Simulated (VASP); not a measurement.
Wanted: the native input for a VASP 6.6.1 run.

| Quantity | Value |
| --- | --- |
| Task | band structure |
| Functional | PBE |
| Potentials or basis | VASP PAW PBE potentials, release 64 (Mg_pv, O) |
| Cutoff | 520 eV |
| k mesh | 6 × 6 × 6 |
| Occupations | fermi-dirac, width 0.05 eV |
| Spin | no spin polarisation |
| Further INCAR settings | ALGO = Normal; EDIFF = 1e-06 |

MgO2:

```xyz
12
Lattice="4.8286 0.0000 0.0000 0.0000 4.8286 0.0000 0.0000 0.0000 4.8286" Properties=species:S:1:pos:R:3 pbc="T T T"
Mg    0.0000    0.0000    0.0000
Mg    2.4143    0.0000    2.4143
Mg    2.4143    2.4143    0.0000
Mg    0.0000    2.4143    2.4143
O     2.8461    4.3968    0.4318
O     4.3968    0.4318    2.8461
O     0.4318    2.8461    4.3968
O     1.9825    1.9825    1.9825
O     2.8461    2.8461    2.8461
O     4.3968    1.9825    0.4318
O     0.4318    4.3968    1.9825
O     1.9825    0.4318    4.3968
```

The cell is a database's computed one.

These files were run (other wordings do the same):

POSCAR

```
MgO2
1.0
    4.8286124700      0.0000000000      0.0000000000
    0.0000000000      4.8286124700      0.0000000000
    0.0000000000      0.0000000000      4.8286124700
Mg O
4 8
Direct
    0.0000000000      0.0000000000      0.0000000000
    0.5000000000      0.0000000000      0.5000000000
    0.5000000000      0.5000000000      0.0000000000
    0.0000000000      0.5000000000      0.5000000000
    0.5894244400      0.9105755600      0.0894244400
    0.9105755600      0.0894244400      0.5894244400
    0.0894244400      0.5894244400      0.9105755600
    0.4105755600      0.4105755600      0.4105755600
    0.5894244400      0.5894244400      0.5894244400
    0.9105755600      0.4105755600      0.0894244400
    0.0894244400      0.9105755600      0.4105755600
    0.4105755600      0.0894244400      0.9105755600
```

INCAR.step1

```
  PREC = Accurate
  ENCUT = 520
  EDIFF = 1E-6
  ISMEAR = -1
  SIGMA = 0.05
  LREAL = False
  LASPH = True
  NELM = 80
  ALGO = Normal
  ISIF = 2
  LWAVE = False
  LCHARG = True
  GGA = PE
```

KPOINTS.step1

```
Automatic mesh
0
Gamma
  6 6 6
```

INCAR.step2

```
  PREC = Accurate
  ENCUT = 520
  EDIFF = 1E-6
  ISMEAR = 0
  SIGMA = 0.05
  LREAL = False
  LASPH = True
  NELM = 80
  ALGO = Normal
  ISIF = 2
  LWAVE = False
  LCHARG = False
  GGA = PE
  ICHARG = 11
```

KPOINTS.step2

```
path GXMGRX,MR
10
line-mode
reciprocal
 0.0000000000  0.0000000000  0.0000000000  G
 0.0000000000  0.5000000000  0.0000000000  X

 0.0000000000  0.5000000000  0.0000000000  X
 0.5000000000  0.5000000000  0.0000000000  M

 0.5000000000  0.5000000000  0.0000000000  M
 0.0000000000  0.0000000000  0.0000000000  G

 0.0000000000  0.0000000000  0.0000000000  G
 0.5000000000  0.5000000000  0.5000000000  R

 0.5000000000  0.5000000000  0.5000000000  R
 0.0000000000  0.5000000000  0.0000000000  X

 0.5000000000  0.5000000000  0.0000000000  M
 0.5000000000  0.5000000000  0.5000000000  R
```

Potentials or basis: VASP PAW PBE potentials, release 64 (Mg_pv, O).

Launch:

```console
$ cat potpaw_PBE.64/Mg_pv/POTCAR potpaw_PBE.64/O/POTCAR > POTCAR
$ cp INCAR.step1 INCAR
$ cp KPOINTS.step1 KPOINTS
$ mpirun -np 1 vasp_std > vasp.out
$ cp INCAR.step2 INCAR
$ cp KPOINTS.step2 KPOINTS
$ mpirun -np 1 vasp_std > vasp.out
```

Results of the run:

```yaml
Band_gap_on_the_k_mesh: 3.95 eV, indirect (least direct gap 4.08 eV)
Band_gap_along_the_path: 3.94 eV, indirect (least direct gap 4.06 eV)
```

Caveat: the log is that of the step along the path at fixed density, whose energy, stress, charges and moments have no meaning.

Run time: 3.9 min on 1 thread of Intel(R) Xeon(R) Platinum 8259CL CPU @ 2.50GHz (Skylake/Cascade Lake) (shared host), peak memory 0.34 GiB.
